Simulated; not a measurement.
Runs of the program on BaO2. It takes space group I4/mmm (No. 139, tetragonal). Conventional cell: a = 3.802 Å, b = 3.802 Å, c = 6.779 Å, α = 90.00°, β = 90.00°, γ = 90.00°. Around Ba (site symmetry 4/mmm) lie 10 O at 2.65 to 2.79 Å. O (site symmetry 4mm) is surrounded by 1 O at 1.48 Å.

```csv
task,level,cell,cutoff (eV),points for each segment of the path,gap on the mesh (eV),pressure (GPa),relaxed volume (Å³/atom),largest force (eV/Å)
relaxation of cell and atoms,BLYP+D4,relaxed,420,-,(c),0.0,(b),-
relaxation of cell and atoms,BLYP,relaxed,420,-,2.57,0.0,17.79,-
band structure,BLYP,as given,420,14,2.46,7.1,-,0.51
band structure,r2SCAN,as given,500,14,2.69,1.1,-,(a)
relaxation of cell and atoms,revPBE,relaxed,420,-,2.48,0.0,17.61,-
```

Alike in all rows: potentials or basis built-in PAW; no spin polarisation; k mesh 10 × 10 × 10; smearing fermi-dirac 0.05 eV.

Problem. Fill in the values left out.

Solution. (a) 0.13; (b) 17.04; (c) 2.58.

Caveats: spin-orbit coupling is left out, which moves the levels of the heavy elements; the PAW data sets come from PBE, with cores solved anew for the run's functional, which leaves a small shift of forces and pressure; the plane-wave basis is chosen anew once the cell has moved, so the energies of steps on either side of that aren't comparable (some runs).

A k mesh can miss the band edges, and the runs leave out spin-orbit coupling on Ba.

Runs at the PBE level aren't shown here.

Wall-clock times with 3 atoms in the input: BLYP band structure, 6.7 s; r2SCAN band structure, 12 s; BLYP+D4 cell relaxation, 31 s; BLYP cell relaxation, 32 s; revPBE cell relaxation, 35 s. They ran on one thread of Intel Xeon at 2.3 GHz. This isn't a like-for-like benchmark. The hosts were shared with other jobs. The program was a development build.
